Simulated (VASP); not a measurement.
# GaP (P6_3mc) in VASP: phonons with LDA

Aim: the phonons of GaP with LDA.

Everything below comes from runs of VASP 6.6.1. Logs are shortened: lines on timing, memory, paths and dates and some standing lists are left out, and cuts for length are marked.

**1. The structure**

It takes space group P6_3mc (No. 186, hexagonal). Conventional cell: a = 3.842 Å, b = 3.842 Å, c = 6.333 Å, α = 90.00°, β = 90.00°, γ = 120.00°. Ga (site symmetry 3m) is surrounded by 4 P at 2.36 to 2.37 Å. P (site symmetry 3m) has 4 Ga at 2.36 to 2.37 Å as nearest neighbours.

Measurements of this composition are mostly on another form, of space group No. 216.

**2. Phonons, LDA**

The input, POSCAR:

```
GaP
1.0
    3.8417188800      0.0000000000      0.0000000000
   -1.9208594400      3.3270261500      0.0000000000
    0.0000000000      0.0000000000      6.3329327300
Ga P
2 2
Direct
    0.6666666700      0.3333333300      0.5000544900
    0.3333333300      0.6666666700      0.0000544900
    0.6666666700      0.3333333300      0.8739455100
    0.3333333300      0.6666666700      0.3739455100
```

The input, INCAR.step1:

```
SYSTEM = GaP
PREC     = Accurate       ! precision mode
ENCUT    = 600            ! plane-wave cutoff, eV
EDIFF    = 1E-8           ! SCF threshold, eV
ISMEAR   = 0              ! smearing method
SIGMA    = 0.02           ! smearing width, eV
LREAL    = .False.        ! projectors in reciprocal space
LASPH    = .True.         ! aspherical terms in the spheres
NELM     = 80             ! most SCF steps
ALGO     = Normal         ! electronic algorithm
ISIF     = 3              ! what is computed and relaxed
LWAVE    = .False.        ! write WAVECAR
LCHARG   = .False.        ! write CHGCAR
GGA      = CA             ! functional
IBRION   = 2              ! ionic algorithm
NSW      = 40             ! ionic steps
EDIFFG   = -0.002         ! ionic threshold
```

The input, INCAR.step2:

```
SYSTEM = GaP
PREC     = Accurate       ! precision mode
ENCUT    = 600            ! plane-wave cutoff, eV
EDIFF    = 1E-8           ! SCF threshold, eV
ISMEAR   = 0              ! smearing method
SIGMA    = 0.02           ! smearing width, eV
LREAL    = .False.        ! projectors in reciprocal space
LASPH    = .True.         ! aspherical terms in the spheres
NELM     = 80             ! most SCF steps
ALGO     = Normal         ! electronic algorithm
ISIF     = 2              ! what is computed and relaxed
LWAVE    = .False.        ! write WAVECAR
LCHARG   = .False.        ! write CHGCAR
GGA      = CA             ! functional
IBRION   = 6              ! ionic algorithm
NFREE    = 2            
POTIM    = 0.015          ! step
NSW      = 1              ! ionic steps
```

The input, KPOINTS:

```
Automatic mesh
0
Gamma
  9 9 4
  0 0 0
```

Potentials or basis: VASP PAW LDA potentials, release 64 (Ga_d, P).

Launch:

```
$ cat potpaw_LDA.64/Ga_d/POTCAR potpaw_LDA.64/P/POTCAR > POTCAR
$ cp INCAR.step1 INCAR
$ mpirun -np 1 vasp_std > vasp.out
$ cp CONTCAR POSCAR
$ cp INCAR.step2 INCAR
$ mpirun -np 1 vasp_std > vasp.out
```

OUTCAR:

```text
SYSTEM = GaP
   PREC = Accurate
   ENCUT = 600
   EDIFF = 1E-8
   ISMEAR = 0
   LREAL = .False.
   LASPH = .True.
   NELM = 80
   ISIF = 2
   GGA = CA
   IBRION = 6
   NFREE = 2
   POTIM = 0.015
   NSW = 1

 ion  position               nearest neighbor table
   1  0.667  0.333  0.500-   4 2.33   4 2.33   4 2.33   3 2.34
   2  0.333  0.667  0.000-   3 2.33   3 2.33   3 2.33   4 2.34
   3  0.667  0.333  0.874-   2 2.33   2 2.33   2 2.33   1 2.34
   4  0.333  0.667  0.374-   1 2.33   1 2.33   1 2.33   2 2.34

  LATTYP: Found a hexagonal cell.
 ALAT       =     3.8004611227
 C/A-ratio  =     1.6491011973

  Lattice vectors:

 A1 = (   3.8004611227,   0.0000000000,   0.0000000000)
 A2 = (  -1.9002305614,   3.2912958839,   0.0000000000)
 A3 = (   0.0000000000,   0.0000000000,   6.2673449880)

Analysis of symmetry for initial positions (statically):
=====================================================================
 Subroutine PRICEL returns:
 Original cell was already a primitive cell.

 Routine SETGRP: Setting up the symmetry group for a
 hexagonal supercell.

 Subroutine GETGRP returns: Found 12 space group operations
 (whereof  6 operations were pure point group operations)
 out of a pool of 24 trial point group operations.

The static configuration has the point symmetry C_3v.
 The point group associated with its full space group is C_6v.

Analysis of symmetry for dynamics (positions and initial velocities):
=====================================================================
 Subroutine PRICEL returns:
 Original cell was already a primitive cell.

 Routine SETGRP: Setting up the symmetry group for a
 hexagonal supercell.

 Subroutine GETGRP returns: Found 12 space group operations
 (whereof  6 operations were pure point group operations)
 out of a pool of 24 trial point group operations.

The dynamic configuration has the point symmetry C_3v.
[... 161 lines left out ...]
  -------------------------------------------------------------------------------------
  Total       -0.0070645     -0.0070645     -0.0000889      0.0000000     -0.0000000      0.0000000
  in kB       -0.1443799     -0.1443799     -0.0018175      0.0000000     -0.0000000      0.0000000
  external PRESSURE =      -0.0968591 kB  Pullay stress =       0.0000000 kB
[... 291 lines left out ...]
--------------------------------------- Ionic step        9  -------------------------------------------

 number of electron      35.9999986 magnetization

 Free energy of the ion-electron system (eV)
  ---------------------------------------------------
  ext. energy  EPLUGINS =         0.00000000
  ---------------------------------------------------
  free energy    TOTEN  =       -20.86981291 eV

  energy without entropy =      -20.86981291  energy(sigma->0) =      -20.86981291

 E-fermi :   5.0413     XC(G=0): -10.3043

 val. band max:        4.9613252962   @ k =   0.0000   0.0000   0.0000
 cond. band min:       6.2618967262   @ k =   0.0000   0.0000   0.0000
 fundamental gap:      1.3005714300
 Fermi energy:         5.0413306054

 k-point     1 :       0.0000    0.0000    0.0000
  band No.  band energies     occupation
      1     -10.0166      2.00000
      2      -9.9279      2.00000
      3      -9.9258      2.00000
      4      -9.9258      2.00000
      5      -9.9019      2.00000
      6      -9.9019      2.00000
[... 589 lines left out ...]
     21       8.5715      0.00000
     22      11.3048      0.00000

 [... further k-points ...]

------------------------ aborting loop because EDIFF is reached ----------------------------------------

  FORCE on cell =-STRESS in cart. coord.  units (eV):
  Direction    XX          YY          ZZ          XY          YZ          ZX
  --------------------------------------------------------------------------------------
  -------------------------------------------------------------------------------------
  Total       -0.0791115     -0.0791115      0.1362761      0.0000000      0.0000000      0.0000000
  in kB       -1.6168271     -1.6168271      2.7851161      0.0000000      0.0000000      0.0000000
  external PRESSURE =      -0.1495127 kB  Pullay stress =       0.0000000 kB
[... 19 lines left out ...]
  FREE ENERGIE OF THE ION-ELECTRON SYSTEM (eV)
  ---------------------------------------------------
  free  energy   TOTEN  =       -20.8698129085 eV

  energy  without entropy=      -20.8698129085  energy(sigma->0) =      -20.86981291

 INTERNAL STRAIN TENSORS FROM DISPLACED ATOMS
 ============================================

 INTERNAL STRAIN TENSOR FOR ION    1 for displacements in x,y,z  (eV/Angst):
          X           Y           Z          XY          YZ          ZX
  --------------------------------------------------------------------------------
  x     0.00000     0.00000    -0.00000     6.59146    -0.00000    -5.42239
  y     6.59146    -6.59146     0.00000    -0.00000    -5.42239     0.00000
  z    -4.84723    -4.84723     8.68545     0.00000     0.00000     0.00000

 INTERNAL STRAIN TENSOR FOR ION    4 for displacements in x,y,z  (eV/Angst):
          X           Y           Z          XY          YZ          ZX
  --------------------------------------------------------------------------------
  x     0.00000     0.00000     0.00000    -7.79132     0.00000     5.41835
  y    -7.79132     7.79132     0.00000     0.00000     5.41835    -0.00000
  z     4.88400     4.88400    -8.66630    -0.00000    -0.00000     0.00000

 Eigenvectors and eigenvalues of the dynamical matrix
 ----------------------------------------------------

   1 f  =   11.209781 THz    70.433132 2PiTHz  373.918050 cm-1    46.359909 meV
             X         Y         Z           dx          dy          dz
      1.900231  1.097099  3.134319     0.000000   -0.000000    0.101522
     -0.000000  2.194197  0.000646     0.000000   -0.000000   -0.101522
      1.900231  1.097099  5.477013    -0.000000    0.000000   -0.699781
     -0.000000  2.194197  2.343341    -0.000000    0.000000    0.699781
[... 71 lines left out ...]
  12 f/i=    0.006816 THz     0.042825 2PiTHz    0.227353 cm-1     0.028188 meV
             X         Y         Z           dx          dy          dz
      1.900231  1.097099  3.134319    -0.049045   -0.586587   -0.000000
     -0.000000  2.194197  0.000646    -0.049045   -0.586587   -0.000000
      1.900231  1.097099  5.477013    -0.032645   -0.390442   -0.000000
     -0.000000  2.194197  2.343341    -0.032645   -0.390442   -0.000000

 ELASTIC MODULI CONTR FROM IONIC RELAXATION (kBar)
 Direction    XX          YY          ZZ          XY          YZ          ZX
 --------------------------------------------------------------------------------
 XX        -324.6956    137.6822    166.7319     -0.0000      0.0000     -0.0000
 YY         137.6822   -324.6956    166.7319      0.0000     -0.0000      0.0000
 ZZ         166.7319    166.7319   -297.2997      0.0000     -0.0000     -0.0000
 XY          -0.0000      0.0000      0.0000   -231.1889      0.0000     -0.0000
 YZ           0.0000     -0.0000     -0.0000      0.0000   -114.3023      0.0000
 ZX          -0.0000      0.0000     -0.0000      0.0000      0.0000   -114.3024
 --------------------------------------------------------------------------------
```

OUTCAR.step1:

```text
SYSTEM = GaP
   PREC = Accurate
   ENCUT = 600
   EDIFF = 1E-8
   ISMEAR = 0
   LREAL = .False.
   LASPH = .True.
   NELM = 80
[... 1134 lines left out ...]
  -------------------------------------------------------------------------------------
  Total       -0.0051285     -0.0051285      0.0008775      0.0000000     -0.0000000      0.0000000
  in kB       -0.1048130     -0.1048130      0.0179344      0.0000000     -0.0000000      0.0000000
  external PRESSURE =      -0.0638972 kB  Pullay stress =       0.0000000 kB
[... 19 lines left out ...]
  FREE ENERGIE OF THE ION-ELECTRON SYSTEM (eV)
  ---------------------------------------------------
  free  energy   TOTEN  =       -20.8717816773 eV

  energy  without entropy=      -20.8717816773  energy(sigma->0) =      -20.87178168

 reached required accuracy - stopping structural energy minimisation
```

Wall time 16 min (1 thread of AMD EPYC 9R45 (Zen 5), shared host); peak memory 0.53 GiB.

What came out:

```yaml
Relaxed_volume: 19.60 Å³/atom
Relaxed_cell: a = 3.800 Å, b = 3.800 Å, c = 6.267 Å, α = 90.00°, β = 90.00°, γ = 120.00°
Space_group_after_relaxing_to_0.05_Å: P6_3mc (No. 186)
Highest_phonon_frequency_at_Γ_LO-TO_splitting_left_out: 374 cm⁻¹
```

Step by step:
```csv
step,energy change (eV),largest force (eV/Å),pressure (GPa),volume (Å³)
1,0.0000,0.0078,-2.69,80.94
2,-0.0152,0.0189,1.63,77.03
3,-0.0220,0.0089,-0.01,78.39
4,-0.0220,0.0093,0.05,78.34
5,-0.0220,0.0013,-0.03,78.41
6,-0.0220,0.0026,0.00,78.40
7,-0.0220,0.0019,-0.02,78.40
8,-0.0220,0.0023,-0.02,78.40
9,-0.0220,0.0007,-0.01,78.39
```

Final structure:
```yaml
crystal:
  lattice:
    - [3.80046, 0.00000, 0.00000]
    - [-1.90023, 3.29130, 0.00000]
    - [0.00000, 0.00000, 6.26734]
  atoms:
    - { symbol: Ga, position: [0.66667, 0.33333, 0.50010] }
    - { symbol: Ga, position: [0.33333, 0.66667, 0.00010] }
    - { symbol: P, position: [0.66667, 0.33333, 0.87390] }
    - { symbol: P, position: [0.33333, 0.66667, 0.37390] }
```

Phonon frequencies in cm⁻¹ (negative: imaginary):
| q point | frequencies |
| --- | --- |
| (0.000, 0.000, 0.000) | 0 0 0 74 74 233 356 356 362 365 365 374 |
